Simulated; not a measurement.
Runs of the program on SiO2. The structure is trigonal, space group P3_121 (No. 152). Conventional cell: a = 4.915 Å, b = 4.915 Å, c = 5.431 Å, α = 90.00°, β = 90.00°, γ = 120.00°. Around Si (site symmetry 2) lie 4 O at 1.61 to 1.62 Å. O (site symmetry 1) has 2 Si at 1.61 to 1.62 Å as nearest neighbours. The cell comes from a database or a generator and needn't be the stable form of this composition.

| task | level | cell | cutoff (eV) | points for each segment of the path | gap on the mesh (eV) | pressure (GPa) | largest force (eV/Å) |
| --- | --- | --- | --- | --- | --- | --- | --- |
| band structure | r2SCAN | as given | 500 | 10 | (b) | 0.0 | (a) |
| single point | PBE | as given | 420 | - | 5.95 | 5.5 | 0.28 |
| single point | PBE | atoms moved at random, drawn with an rms of 0.05 Å | 420 | - | 5.83 | 4.9 | 1.97 |
| band structure | PBEsol | as given | 420 | 10 | 5.83 | 2.6 | 0.18 |

Alike in all rows: potentials or basis built-in PAW; no spin polarisation; k mesh 6 × 6 × 5; smearing fermi-dirac 0.05 eV.

Estimate the missing entries.

(a) 0.02; (b) 6.60.

Caveats: the PAW data sets come from PBE, with cores solved anew for the run's functional, which leaves a small shift of forces and pressure (some runs); odd divisions of the mesh miss points on the zone boundary, where band edges often lie, so the gap on the mesh can be too wide (some runs).

A k mesh can miss the band edges.

Wall time of the runs with 9 atoms in the input: PBE single point (2 runs), 2.4 to 8 s each on 4 threads of Arm Neoverse V1; PBEsol band structure, 13 s on 4 threads of Arm Neoverse V2; r2SCAN band structure, 17 s on 4 threads of Arm Neoverse V2. Each time covers all that its run computed. The hosts were shared, and the program was a development build.
